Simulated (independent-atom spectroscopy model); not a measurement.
# Microprobe k-ratios of NaIO₂F₂

Material: NaIO₂F₂, density 3.943 g/cm³ (from a cell in the Crystallography Open Database). Simulated microprobe data: single-scattering Monte Carlo (8000 tracks, Dirac elastic cross sections, Joy-Luo stopping), k-ratios against notional pure-element standards, absorption on the way out, no fluorescence or Coster-Kronig feeding. H to Be give no line. Absorption of lines under 1 keV comes from tables that are poor there, so their k-ratios are uncertain by tens of per cent; lines near an edge of the matrix are ill-defined too.

Beam 10 keV at normal incidence, take-off angle 52.5°.

```
 line  mass share (%)  k-ratio  k / mass fraction  escaping fraction  mean depth (nm)
Na Kα            10.5   0.0675               0.65               0.52              240
 I Lα            57.7    0.475               0.82               0.98              170
 O Kα            14.6    0.156               1.07               0.73              250
 F Kα            17.3    0.110               0.64               0.48              250
```

Run: 0.43 s of CPU time on 1 thread of Intel(R) Xeon(R) Processor @ 2.60GHz (shared host), peak memory 0.87 GiB. The time includes the standards where they had not yet been cached.
